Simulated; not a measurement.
**SCF settings and convergence: ScRe₂**

The cell (12 atoms) is ScRe₂ in the coordinates of a database entry, unrelaxed (space group P6_3/mmc). Forces or pressure are large there, so the entry is far from the computed equilibrium and may be faulty or of a sample under other conditions. Source: COD entry 1522214; the sample's temperature and pressure aren't taken into account, and it need not be the stable phase.

```yaml
crystal:
  lattice:
    - [5.27100, 0.00000, 0.00000]
    - [-2.63550, 4.56482, 0.00000]
    - [0.00000, 0.00000, 8.59200]
  atoms:
    - { symbol: Re, position: [0.00000, 0.00000, 0.00000] }
    - { symbol: Re, position: [0.00000, 0.00000, 0.50000] }
    - { symbol: Sc, position: [0.33333, 0.66667, 0.06300] }
    - { symbol: Sc, position: [0.66667, 0.33333, 0.56300] }
    - { symbol: Sc, position: [0.33333, 0.66667, 0.43700] }
    - { symbol: Sc, position: [0.66667, 0.33333, 0.93700] }
    - { symbol: Re, position: [0.83300, 0.66600, 0.25000] }
    - { symbol: Re, position: [0.16700, 0.83300, 0.75000] }
    - { symbol: Re, position: [0.33400, 0.16700, 0.25000] }
    - { symbol: Re, position: [0.16700, 0.33400, 0.75000] }
    - { symbol: Re, position: [0.83300, 0.16700, 0.25000] }
    - { symbol: Re, position: [0.66600, 0.83300, 0.75000] }
```

Site labels below count the atoms in this order, from 1.

Method: DFT, PBE, PAW, plane waves, scalar-relativistic.

```json
{
 "Plane-wave cutoff": "420 eV",
 "k-point mesh": "5×5×3 (Γ-centred)",
 "Occupations": "Fermi–Dirac smearing, 0.1 eV",
 "Valence electrons": "164",
 "Spin": "off"
}
```

The starting density is a sum of atomic densities corrected by a trained network, so it is already close to self-consistency.

Command:
```sh
dft run input.yaml --threads 2 --pin off --max-ram 5120MiB --backend cpu --events-out ev --progress --plain --runs-dir out
```

Machine: 2 threads of Arm Neoverse V1 (shared host).

Each row changes the named settings. The search for lower states is off throughout, and rows that name a mixer don't switch to direct minimisation unless they say so. “A, then B” is a new run with the settings A changed by B. Counts include iterations that the program adds to test a close or to solve more bands, and some failed runs stop two short of their limit.

```tsv
settings	iteration limit	outcome	wall time (s)	result against the default run
default SCF settings	default	converged in 7 iterations	9.9	reference
k-point mesh 3x3x2	70	converged in 7 iterations	4.5	free energy shifted by +14.8 meV/atom, forces change by up to 0.128 eV/Å, pressure 3.0 GPa against 2.2
Anderson, β 0.8, backtracking line search	70	converged in 8 iterations	7.3	the same free energy
density-residual threshold 1e-11 eV	default	converged in 10 iterations	8.1	the same free energy
iteration limit 10	10	converged in 7 iterations	6.3	the same free energy
Anderson, β 0.5, history 8, no preconditioner	70	converged in 8 iterations	8.3	the same free energy
Fermi–Dirac width 0.003 eV, no switch to direct minimisation	70	converged in 7 iterations	6.7	free energy shifted by +13.5 meV/atom, zero-width estimate shifted by +2.1 meV/atom, forces change by up to 0.109 eV/Å, pressure 2.1 GPa against 2.2
Fermi–Dirac width 0.0005 eV, no switch to direct minimisation	70	converged in 7 iterations	6.8	free energy shifted by +13.5 meV/atom, zero-width estimate shifted by +2.1 meV/atom, forces change by up to 0.120 eV/Å, pressure 2.1 GPa against 2.2
Broyden, β 0.5, history 8, no preconditioner	70	converged in 8 iterations	7.5	the same free energy
linear mixing, β 0.05, no preconditioner	70	not converged after 70 iterations	29	slow
linear mixing, β 0.05, no preconditioner, then mixing history raised to 8	70	converged in 13 iterations	12	the same free energy
linear mixing, β 0.05, no preconditioner, then β raised to 0.5	70	not converged after 70 iterations	290	cycles
linear mixing, β 0.05, no preconditioner, then iteration limit raised to 200	200	converged in 109 iterations	42	the same free energy
linear mixing, β 0.05, no preconditioner, then Kerker preconditioner added	70	not converged after 70 iterations	26	slow
Anderson, β 1.5, history 8	70	input refused	0.03	invalid value for `scf.mixing.beta`: must be finite and in (0, 1]; got 1.5
Anderson, β 1.5, history 8, then β lowered to 0.375	70	converged in 9 iterations	6.9	the same free energy
```

With the default settings (MSR1 mixing, preconditioner Kerker) the run converges, with no gap on the k-mesh. At the default threshold and band count the same state takes 7 iterations at best (“default SCF settings”) and 109 at worst (“linear mixing, β 0.05, no preconditioner, then iteration limit raised to 200”). 4 of 16 runs gave no result.
